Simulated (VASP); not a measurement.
BaO in VASP: convergence with PREC

Input of the first run (PREC Low); the others differ in this setting and in those tied to it:

The input INCAR:

```
SYSTEM = BaO
  PREC = Low
  ENCUT = 520
  EDIFF = 1E-6
  ISMEAR = 0
  SIGMA = 0.02
  LREAL = .False.
  LASPH = .True.
  NELM = 100
  ALGO = Normal
  ISIF = 2
  LWAVE = .False.
  LCHARG = .False.
  METAGGA = R2SCAN
  LMIXTAU = .True.
  NBANDS = 15
```

The input KPOINTS:

```
regular mesh
0
Gamma
  6 6 6
  0 0 0
```

The input POSCAR:

```
BaO
1.0
    0.0000000000      2.7500000000      2.7500000000
    2.7500000000      0.0000000000      2.7500000000
    2.7500000000      2.7500000000      0.0000000000
Ba O
1 1
Direct
   -0.0047280000      0.0021960000      0.0044640000
    0.4970910000      0.5056410000      0.4986510000
```

Potentials or basis: VASP PAW PBE potentials, release 64 (Ba_sv, O).

Launch:

```bash
$ cat potpaw_PBE.64/Ba_sv/POTCAR potpaw_PBE.64/O/POTCAR > POTCAR
$ mpirun -np 1 vasp_std > vasp.out
```

The cell isn't the ideal one: atoms moved at random, drawn with an rms of 0.02 Å.

Hardware: 1 thread of Intel(R) Xeon(R) 6975P-C (Granite Rapids), with other jobs on the host.

| PREC | energy less the tightest run, at zero smearing (meV/atom) | SCF cycles | CPU time (s) | peak memory (GiB) |
| --- | --- | --- | --- | --- |
| Low | -1.18 | 19 | 85 | 0.17 |
| Medium | -0.14 | 19 | 86 | 0.18 |
| Single | -0.27 | 19 | 240 | 0.18 |
| Normal | 0.02 | 19 | 75 | 0.2 |
| High | 0.01 | 19 | 190 | 0.19 |
| Accurate | 0.00 | 19 | 180 | 0.22 |

Against the tightest run, the energy stays within 1 meV/atom from Medium on. The tightest run that finished is the yardstick and may itself not be fully converged.
